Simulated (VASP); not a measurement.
# Fe (Fm-3m) in VASP: single point with r2SCAN

Aim: the single point of Fe with r2SCAN.

All numbers are computed with VASP 6.6.1; they aren't measurements. Logs are shortened: lines on timing, memory, paths and dates and some standing lists are left out, and cuts for length are marked.

## 1. Starting point

The structure is cubic, space group Fm-3m (No. 225). The conventional cell has a = 3.555 Å, b = 3.555 Å, c = 3.555 Å, α = 90.00°, β = 90.00°, γ = 90.00°. Around Fe (site symmetry m-3m) lie 12 Fe at 2.51 Å.

This isn't the form of Fe at room conditions, which is bcc.

## 2. Single point, r2SCAN

POSCAR

```
Fe
1.0
   -1.7775000000     -1.7775000000     -3.5550000000
    1.7775000000     -1.7775000000      0.0000000000
   -1.7775000000     -1.7775000000      0.0000000000
Fe
2
Direct
    0.0000000000      0.0000000000      0.0000000000
    0.5000000000      0.5000000000      0.0000000000
```

INCAR.step1

```
ALGO = Normal
EDIFF = 1E-4
ENCUT = 520
GGA = PE
ISMEAR = -1
ISYM = 0
LASPH = True
LCHARG = False
LREAL = False
LWAVE = True
NBANDS = 15
NELM = 100
PREC = Accurate
SIGMA = 0.1
```

INCAR.step2

```
ALGO = Normal
EDIFF = 1E-6
ENCUT = 520
ISIF = 2
ISMEAR = -1
ISTART = 1
ISYM = 0
LASPH = True
LCHARG = False
LMIXTAU = True
LREAL = False
LWAVE = False
METAGGA = R2SCAN
NBANDS = 15
NELM = 100
PREC = Accurate
SIGMA = 0.1
```

KPOINTS

```
k-points
0
Gamma
  7 10 12
```

Potentials or basis: VASP PAW PBE potentials, release 64 (Fe).

Launch:

```bash
> cat potpaw_PBE.64/Fe/POTCAR > POTCAR
> cp INCAR.step1 INCAR
> mpirun -np 1 vasp_std > vasp.out
> cp INCAR.step2 INCAR
> mpirun -np 1 vasp_std > vasp.out
```

OUTCAR:

```text
EDIFF = 1E-6
   ENCUT = 520
   ISIF = 2
   ISMEAR = -1
   ISTART = 1
   ISYM = 0
   LASPH = True
   LREAL = False
   METAGGA = R2SCAN
   NELM = 100
   PREC = Accurate

 ion  position               nearest neighbor table
   1  0.000  0.000  0.000-   2 2.51   2 2.51   2 2.51   2 2.51   2 2.51   2 2.51   2 2.51   2 2.51

   2  0.500  0.500  0.000-   1 2.51   1 2.51   1 2.51   1 2.51   1 2.51   1 2.51   1 2.51   1 2.51

IMPORTANT INFORMATION: All symmetrisations will be switched off!
NOSYMM: (Re-)initialisation of all symmetry stuff for point group C_1.

----------------------------------------------------------------------------------------

                                     Primitive cell

  volume of cell :      22.4641

  direct lattice vectors                    reciprocal lattice vectors
    -1.777500000 -1.777500000 -3.555000000     0.000000000  0.000000000 -0.281293952
     1.777500000 -1.777500000  0.000000000     0.281293952 -0.281293952  0.000000000
    -1.777500000 -1.777500000  0.000000000    -0.281293952 -0.281293952  0.281293952

  length of vectors
     4.353968018  2.513764607  2.513764607     0.281293952  0.397809722  0.487215417

  position of ions in fractional coordinates (direct lattice)
     0.000000000  0.000000000  0.000000000
     0.500000000  0.500000000  0.000000000

  ion indices of the primitive-cell ions
   primitive index   ion index
                 1           1
                 2           2

----------------------------------------------------------------------------------------

 KPOINTS: k-points

Automatic generation of k-mesh.
 Grid dimensions read from file:
 generate k-points for:    7   10   12

 Generating k-lattice:

  Cartesian coordinates                     Fractional coordinates (reciprocal lattice)
     0.000000000  0.000000000 -0.040184850     0.142857143  0.000000000  0.000000000
     0.028129395 -0.028129395  0.000000000     0.000000000  0.100000000  0.000000000
    -0.023441163 -0.023441163  0.023441163     0.000000000  0.000000000  0.083333333

  Length of vectors
     0.040184850  0.039780972  0.040601285

  Shift w.r.t. Gamma in fractional coordinates (k-lattice)
     0.000000000  0.000000000  0.000000000

 -----------------------------------------------------------------------------
|                                                                             |
|           W    W    AA    RRRRR   N    N  II  N    N   GGGG   !!!           |
|           W    W   A  A   R    R  NN   N  II  NN   N  G    G  !!!           |
|           W    W  A    A  R    R  N N  N  II  N N  N  G       !!!           |
|           W WW W  AAAAAA  RRRRR   N  N N  II  N  N N  G  GGG   !            |
|           WW  WW  A    A  R   R   N   NN  II  N   NN  G    G                |
|           W    W  A    A  R    R  N    N  II  N    N   GGGG   !!!           |
|                                                                             |
|     Your reciprocal lattice and k-lattice belong to different lattice       |
|     classes:                                                                |
|                                                                             |
|        The reciprocal lattice is simple tetragonal,                         |
|        whereas your k-lattice is simple monoclinic.                         |
|                                                                             |
|     Results are often still useful ...                                      |
|                                                                             |
 -----------------------------------------------------------------------------

 WARNING: IBZKPT: internal override: KBLOWUP is changed to .FALSE.
      ... skipping the blow-up phase ...

 Subroutine IBZKPT returns following result:
 ===========================================

 Found    422 irreducible k-points:

 Following reciprocal coordinates:
            Coordinates               Weight
  0.000000  0.000000  0.000000      1.000000
  0.142857  0.000000  0.000000      2.000000
  0.285714  0.000000  0.000000      2.000000
  0.428571  0.000000  0.000000      2.000000
  0.000000  0.100000  0.000000      2.000000
  0.142857  0.100000  0.000000      2.000000
[... 16 lines left out ...]
 -0.428571  0.300000  0.000000      2.000000
 -0.285714  0.300000  0.000000      2.000000
 [... further k-points ...]
   k-points           NKPTS =    422   k-points in BZ     NKDIM =    422   number of bands    NBANDS=     15
   number of dos      NEDOS =    301   number of ions     NIONS =      2
   total plane-waves  NPLWV =  12800
   dimension x,y,z NGX =    32 NGY =   20 NGZ =   20
   dimension x,y,z NGXF=    64 NGYF=   40 NGZF=   40
   ions per type =               2
   NGX,Y,Z   is equivalent  to a cutoff of  12.22, 13.23, 13.23 a.u.
   NGXF,Y,Z  is equivalent  to a cutoff of  24.44, 26.45, 26.45 a.u.
 SYSTEM =  unknown system
   PREC   = accura    normal or accurate (medium, high low for compatibility)
   ISTART =      1    job   : 0-new  1-cont  2-samecut
   ICHARG =      0    charge: 1-file 2-atom 10-const
   ISPIN  =      1    spin polarized calculation?
   LNONCOLLINEAR =      F non collinear calculations
   LSORBIT =      F    spin-orbit coupling
   LASPH  =      T    aspherical Exc in radial PAW
   ENCUT  =  520.0 eV  38.22 Ry    6.18 a.u.   8.10  4.67  4.67*2*pi/ulx,y,z
   NELM   =    100;   NELMIN=  2; NELMDL=  0     # of ELM steps
   EDIFF  = 0.1E-05   stopping-criterion for ELM
   LREAL  =      F    real-space projection
   EDIFFG = 0.1E-04   stopping-criterion for IOM
   NSW    =      0    number of steps for IOM
   IBRION =     -1    ionic relax: 0-MD 1-quasi-New 2-CG
   NFREE  =      0    steps in history (QN), initial steepest desc. (CG)
   ISIF   =      2    stress and relaxation
   ISYM   =      0    0-nonsym 1-usesym 2-fastsym
   POTIM  = 0.5000    time-step for ionic-motion
   TEBEG  =    0.0;   TEEND  =   0.0 temperature during run
   PSTRESS=    0.0 pullay stress
   NELECT =      16.0000    total number of electrons
   NUPDOWN=      -1.0000    fix difference up-down
   EMIN   =  10.00;   EMAX   =-10.00  energy-range for DOS
   EFERMI =   0.00;   METHOD = LEGACY
   ISMEAR =    -1;   SIGMA  =   0.10  broadening in eV -4-tet -1-fermi 0-gaus
   EFERMI_NEDOS =   21; number of points for ismear=-14 and -15
   IALGO  =     38    algorithm
   IMIX   =      4    mixing-type and parameters
     AMIX     =   0.40;   BMIX     =  1.00
     AMIX_MAG =   1.60;   BMIX_MAG =  1.00
  volume/ion in A,a.u.               =      11.23        75.80
  Fermi-wavevector in a.u.,A,eV,Ry     =   1.462015  2.762808 29.082296  2.137488
  Thomas-Fermi vector in A             =   2.578279
   LORBIT       =      0    0 simple, 1 ext, 2 COOP (PROOUT), +10 PAW based schemes
   METAGGA = R2SCAN    functional components
   LHFCALC =     F    Hartree Fock is set to
   AEXX    =    0.0000 exact exchange contribution
   IVDW    =     0    specifies the selected vdW correction
   LEPSILON=     F    determine dielectric tensor
   LRPA    =     F    only Hartree local field effects (RPA)
 non-spin polarized calculation
  energy-cutoff  :      520.00
  volume of cell :       22.46
 maximum number of plane-waves:       618
   NGX = 17   NGY =  9   NGZ =  9

 number of electron      16.0000005 magnetization

 Free energy of the ion-electron system (eV)
  ---------------------------------------------------
  ext. energy  EPLUGINS =         0.00000000
  ---------------------------------------------------
  free energy    TOTEN  =       -27.01031602 eV

  energy without entropy =      -26.88090481  energy(sigma->0) =      -26.94561041

 E-fermi :   5.6529     XC(G=0): -14.3899

 val. band max:        5.6522786016   @ k =   0.1429   0.4000   0.5000
 cond. band min:       5.6549820050   @ k =  -0.1429   0.0000   0.0833
 fundamental gap:      0.0027034034
 Fermi energy:         5.6529204614

 k-point     1 :       0.0000    0.0000    0.0000
  band No.  band energies     occupation
      1      -3.1197      2.00000
      2       1.1141      2.00000
      3       1.8388      2.00000
      4       4.2059      2.00000
      5       4.2061      2.00000
      6       4.2062      2.00000
      7       5.5689      1.39685
      8       5.5695      1.39438
      9       6.4899      0.00046
     10       6.8014      0.00002
     11       6.8017      0.00002
     12       8.7182      0.00000
     13      16.7553      0.00000
     14      21.7005      0.00000
     15      21.7008      0.00000

 k-point     2 :       0.1429    0.0000    0.0000
  band No.  band energies     occupation
      1      -2.8392      2.00000
      2       1.1478      2.00000
      3       1.9435      2.00000
      4       4.0741      2.00000
      5       4.3015      2.00000
      6       4.3018      2.00000
      7       5.4510      1.76556
      8       5.6129      1.19770
      9       6.4425      0.00074
     10       6.6229      0.00012
     11       6.6232      0.00012
     12       7.6489      0.00000
     13      18.2322      0.00000
     14      22.1546      0.00000
     15      22.1549      0.00000

 k-point     3 :       0.2857    0.0000    0.0000
  band No.  band energies     occupation
      1      -2.0304      2.00000
      2       1.0824      2.00000
      3       2.2428      2.00000
      4       3.7137      2.00000
      5       4.5822      1.99996
      6       4.5824      1.99996
      7       5.1387      1.98838
      8       5.7368      0.60361
      9       5.8462      0.25283
     10       6.1636      0.01204
     11       6.1639      0.01201
     12       6.3108      0.00277
     13      21.3400      0.00000
     14      23.4296      0.00000
     15      23.4299      0.00000

 k-point     4 :       0.4286    0.0000    0.0000
  band No.  band energies     occupation
      1      -0.8210      2.00000
      2       0.4295      2.00000
      3       2.6920      2.00000
      4       3.2159      2.00000
      5       4.7928      1.99963
      6       4.8163      1.99954
      7       5.0258      1.99623
      8       5.0261      1.99621
      9       5.5836      1.33356
     10       5.5838      1.33231
     11       5.9183      0.13152
     12       6.1231      0.01799
     13      24.7750      0.00000
     14      25.3312      0.00000
     15      25.3315      0.00000
[... 307 lines left out ...]
 k-point    22 :       0.4286    0.3000    0.0000
  band No.  band energies     occupation
      1       0.6113      2.00000
      2       1.3355      2.00000
      3       3.5313      2.00000
      4       3.8500      2.00000
      5       4.0929      2.00000
      6       4.2184      2.00000
      7       4.3770      1.99999
      8       4.5613      1.99996
      9       6.1782      0.01042
     10       6.2707      0.00414
     11       6.5284      0.00032
     12       7.2848      0.00000
     13      15.9214      0.00000
     14      17.5209      0.00000
     15      26.1724      0.00000

 k-point    23 :      -0.4286    0.3000    0.0000
  band No.  band energies     occupation
      1       0.6113      2.00000
      2       1.3355      2.00000
      3       3.5313      2.00000
      4       3.8500      2.00000
      5       4.0929      2.00000
      6       4.2184      2.00000
      7       4.3770      1.99999
      8       4.5613      1.99996
      9       6.1782      0.01042
     10       6.2707      0.00414
     11       6.5284      0.00032
     12       7.2848      0.00000
     13      15.9214      0.00000
     14      17.5209      0.00000
     15      26.1724      0.00000

 k-point    24 :      -0.2857    0.3000    0.0000
  band No.  band energies     occupation
      1      -0.1141      2.00000
      2       1.9102      2.00000
      3       3.0076      2.00000
      4       3.7442      2.00000
      5       4.0569      2.00000
      6       4.3793      1.99999
      7       4.3801      1.99999
      8       4.8981      1.99895
      9       5.8693      0.20605
     10       5.9152      0.13535
     11       6.5864      0.00018
     12       9.1547      0.00000
     13      14.6831      0.00000
     14      19.4824      0.00000
     15      22.9698      0.00000

 [... further k-points ...]

------------------------ aborting loop because EDIFF is reached ----------------------------------------

  FORCE on cell =-STRESS in cart. coord.  units (eV):
  Direction    XX          YY          ZZ          XY          YZ          ZX
  --------------------------------------------------------------------------------------
  -------------------------------------------------------------------------------------
  Total       -3.9709072     -3.9709074     -4.0222089     -0.0312654     -0.0023740     -0.0023741
  in kB     -283.2119004   -283.2119152   -286.8708258     -2.2299002     -0.1693203     -0.1693259
  external PRESSURE =    -284.4315471 kB  Pullay stress =       0.0000000 kB

 VOLUME and BASIS-vectors are now :
 -----------------------------------------------------------------------------
  energy-cutoff  :      520.00
  volume of cell :       22.46
      direct lattice vectors                 reciprocal lattice vectors
    -1.777500000 -1.777500000 -3.555000000     0.000000000  0.000000000 -0.281293952
     1.777500000 -1.777500000  0.000000000     0.281293952 -0.281293952  0.000000000
    -1.777500000 -1.777500000  0.000000000    -0.281293952 -0.281293952  0.281293952

 POSITION                                       TOTAL-FORCE (eV/Angst)
 -----------------------------------------------------------------------------------
      0.00000      0.00000      0.00000        -0.000000      0.000000     -0.000000
      0.00000     -1.77750     -1.77750         0.000000     -0.000000      0.000000
 -----------------------------------------------------------------------------------
    total drift:                               -0.000000      0.000000     -0.000000

  FREE ENERGIE OF THE ION-ELECTRON SYSTEM (eV)
  ---------------------------------------------------
  free  energy   TOTEN  =       -27.0103160208 eV

  energy  without entropy=      -26.8809048063  energy(sigma->0) =      -26.94561041
```

It took 2.9 min on 1 thread of Intel Xeon Platinum 8488C (Sapphire Rapids), shared host; peak memory 0.24 GiB.

Results:

```
Free energy            : -27.0103 eV
Pressure               : -28.4 GPa
Band gap on the k mesh : none (metal or under the smearing width)
```

Caveat: the pressure on the cell as given is tens of GPa; the PAW data sets were made with another functional, which shifts forces and pressure a little; the run breaks the cell's symmetry a little; the run has no spin polarisation.
